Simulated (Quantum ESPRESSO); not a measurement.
Runs of Quantum ESPRESSO 7.5 on HfPbO3. It takes space group Pm-3m (No. 221, cubic). Conventional cell: a = 4.155 Å, b = 4.155 Å, c = 4.155 Å, α = 90.00°, β = 90.00°, γ = 90.00°. Around Pb (site symmetry m-3m) lie 12 O at 2.94 Å. Hf (site symmetry m-3m) has 6 O at 2.08 Å as nearest neighbours. O (site symmetry 4/mmm) has 2 Hf at 2.08 Å as nearest neighbours. The cell comes from a database or a generator and needn't be the stable form of this composition.

| task | level | potentials or basis | form of the LDA correlation | gap on the mesh (eV) | pressure (GPa) | V0 of scaled cells (Å³/atom) | B0 (GPa) |
| --- | --- | --- | --- | --- | --- | --- | --- |
| band structure | PBEsol | GBRV 1.5 PBEsol | - | 2.62 | -5.3 | - | - |
| equation of state | LDA | GBRV 1.5 LDA | PZ81 | - | - | (a) | (c) |
| band structure | LDA | GBRV 1.5 LDA | PZ81 | (b) | -9.6 | - | - |
| equation of state | PBEsol | GBRV 1.5 PBEsol | - | - | - | 13.92 | 180 |

Alike in all rows: no spin polarisation; cell as given; k mesh 7 × 7 × 7; cutoff (eV) 612; smearing fermi-dirac 0.05 eV.

**Question.** Fill in the values left out.

**Answer.** (a) 13.58; (b) 2.59; (c) 193.

Caveats: some levels on the path didn't converge (some runs); spin-orbit coupling is left out, which as a rule narrows the gap of such compounds by several tenths of an eV (some runs); the mesh misses the band edges, which the band path finds closer together (some runs).

A k mesh can miss the band edges, and the runs leave out spin-orbit coupling on Hf, Pb.

Wall times with 5 atoms in the input: PBEsol band structure, 2.5 min; LDA band structure, 2.6 min; LDA equation of state, 3.3 min; PBEsol equation of state, 3.4 min. They ran on 2 MPI ranks of Intel Xeon Platinum 8259CL (Skylake/Cascade Lake). Launch command of the longest: `OMP_NUM_THREADS=1 mpirun -n 2 pw.x -nk 2 -in pw.in > pw.out`. The times give a sense of scale, and aren't a controlled comparison. The hosts were shared with other jobs, which can slow a run.
